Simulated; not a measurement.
What does the program print for the nuclei with this input?

The cell is a computed structure from the Materials Project (it need not be an observed phase).

```yaml
crystal:
  lattice:
    - [2.814338, -4.237192, 0.0]
    - [2.814338, 4.237192, 0.0]
    - [0.0, 0.0, 9.78175]
  atoms:
    - { symbol: Ba, position: [0.0, 0.0, 0.0] }
    - { symbol: Ba, position: [0.0, 0.0, 0.5] }
    - { symbol: Re, position: [0.386724, 0.613276, 0.25] }
    - { symbol: Re, position: [0.613276, 0.386724, 0.75] }
    - { symbol: H, position: [0.534501, 0.465499, 0.130104] }
    - { symbol: H, position: [0.465499, 0.534501, 0.869896] }
    - { symbol: H, position: [0.534501, 0.465499, 0.369896] }
    - { symbol: H, position: [0.465499, 0.534501, 0.630104] }
    - { symbol: H, position: [0.497765, 0.868591, 0.375541] }
    - { symbol: H, position: [0.868591, 0.497765, 0.624459] }
    - { symbol: H, position: [0.497765, 0.868591, 0.124459] }
    - { symbol: H, position: [0.868591, 0.497765, 0.875541] }
    - { symbol: H, position: [0.502235, 0.131409, 0.624459] }
    - { symbol: H, position: [0.131409, 0.502235, 0.375541] }
    - { symbol: H, position: [0.502235, 0.131409, 0.875541] }
    - { symbol: H, position: [0.131409, 0.502235, 0.124459] }
    - { symbol: H, position: [0.745161, 0.760449, 0.25] }
    - { symbol: H, position: [0.760449, 0.745161, 0.75] }
    - { symbol: H, position: [0.254839, 0.239551, 0.75] }
    - { symbol: H, position: [0.239551, 0.254839, 0.25] }
    - { symbol: H, position: [0.188436, 0.811564, 0.25] }
    - { symbol: H, position: [0.811564, 0.188436, 0.75] }
kpoints:
  mp_grid: { grid: [6, 6, 3] }
scf:
  occupations: { method: fermi_dirac, width: 0.02 }
hamiltonian:
  xc: pbe
  pseudopotentials: { kind: paw }
output:
  forces: true
  stress: true
  populations: true
  efg:
    quadrupole_moments_barn: { Ba: 0.236, Re: 2.18, H: 0.00285783 }
    contact_densities: true
```

```sh
dft run input.yaml --threads 1 --pin off --max-ram 2560MiB --backend cpu --events-out ev --progress --plain --runs-dir out
```

Of the output, the block on the nuclei alone is shown; the set-up, the SCF iterations, energies, forces and stress are cut. One atom of each set with nearly equal values is shown.

```
--- PAW observables at the nuclei: V_zz in 10²¹ V/m², potentials from the cell's mean, atoms counted from 1 ---
  atom   1  Ba V_zz =    +8.192341   η = 0.0950   by run symmetry: allowed   C_q = +46.7492 MHz
            electrostatic potential = -9619.051914 V   contact ρ = 2065456.488187 e/Å³
  atom   3  Re V_zz =    -4.872199   η = 0.4991   by run symmetry: allowed   C_q = -256.8242 MHz
            electrostatic potential = -15120.695137 V   contact ρ = 9543507.905607 e/Å³
  atom   5  H  V_zz =    +1.088614   η = 0.0946   by run symmetry: allowed   C_q = +0.0752 MHz
            electrostatic potential = -41.697099 V   contact ρ = 2.780231 e/Å³
  atom   9  H  V_zz =    +1.171504   η = 0.1703   by run symmetry: allowed   C_q = +0.0810 MHz
            electrostatic potential = -41.706994 V   contact ρ = 2.858091 e/Å³
  atom  17  H  V_zz =    +1.263776   η = 0.2048   by run symmetry: allowed   C_q = +0.0873 MHz
            electrostatic potential = -41.247411 V   contact ρ = 2.833109 e/Å³
  atom  21  H  V_zz =    +1.292295   η = 0.1674   by run symmetry: allowed   C_q = +0.0893 MHz
            electrostatic potential = -41.336372 V   contact ρ = 2.839059 e/Å³
```

The run took 24 s of wall time (24 s of CPU time) and 0.66 GiB at its peak, on 1 thread of Arm Neoverse V2 (aarch64; 8 cores open to the job, memory cap 2.5 GiB, no GPU), a shared host with a load of 0.5 a core.

Spin–orbit coupling is left out, which by the program's warning shifts gradients at and beside heavy atoms such as Re by some per cent, and by up to a factor of two.
